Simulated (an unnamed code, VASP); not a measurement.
**Ca in VASP and in the unnamed code**

Contents of INCAR:

```
SYSTEM = Ca
ALGO = Fast
EDIFF = 1E-6
EDIFFG = -0.005
ENCUT = 600
GGA = PS
IBRION = 2
ISIF = 3
ISMEAR = 0
LASPH = .TRUE.
LCHARG = .FALSE.
LREAL = .FALSE.
LWAVE = .FALSE.
NELM = 80
NSW = 100
PREC = Accurate
SIGMA = 0.1
```

Contents of KPOINTS:

```
k-points
0
G
  14 14 14
  0 0 0
```

Contents of POSCAR:

```
Ca
1.0
   -2.2052049036      2.2052049036      2.1961148100
    2.2052049036     -2.2052049036      2.1961148100
    2.2052049036      2.2052049036     -2.1961148100
Ca
1
Direct
    0.5000000000      0.5000000000      0.0000000000
```

Input for the unnamed code:

```yaml
crystal:
  lattice:
    - [-2.2052049036, 2.2052049036, 2.19611481]
    - [2.2052049036, -2.2052049036, 2.19611481]
    - [2.2052049036, 2.2052049036, -2.19611481]
  atoms:
    - { symbol: Ca, position: [0.5, 0.5, 0.0] }
basis:
  ecutwfc: 420
kpoints:
  mp_grid: { grid: [14, 14, 14] }
hamiltonian:
  xc: pbesol
scf:
  occupations: { method: gaussian, width: 0.1 }
output:
  forces: true
  stress: true
  eigenvalues: true
relax:
  adjacent_minimum: "off"
  f_tol: 0.005
  max_steps: 80
  cell: { stress_tol: 0.05 }
```

This isn't the form of Ca at room conditions, which is fcc.

Alike in both runs: task relaxation of cell and atoms; functional PBEsol; k mesh 14 × 14 × 14; occupations gaussian, width 0.1 eV; no spin polarisation.

```csv
,VASP,unnamed code
version,VASP 6.6.1,unnamed code
potentials or method,"VASP PAW PBE potentials, release 64 (Ca_sv)","scalar-relativistic, plane waves, PAW"
plane-wave cutoff (eV),600,420
valence electrons in the cell,10,10
```

|  | VASP | unnamed code | unnamed code less VASP |
| --- | --- | --- | --- |
| gap on the k mesh at the Fermi level, each at its own relaxed structure (eV) | none | none | - |
| relaxed volume (Å³/atom) | 40.44 | 40.32 | -0.119 |
| relaxed cell length with the largest relative difference (Å) | 3.745 | 3.742 | -0.0037 |
| energy change over the relaxation (meV/atom) | -6 | -7 | -0.4 |

A gap of «none» marks a metal or a gap that the smearing closes.

Caveats: the PAW data sets were made with another functional, which shifts forces and pressure a little (VASP).
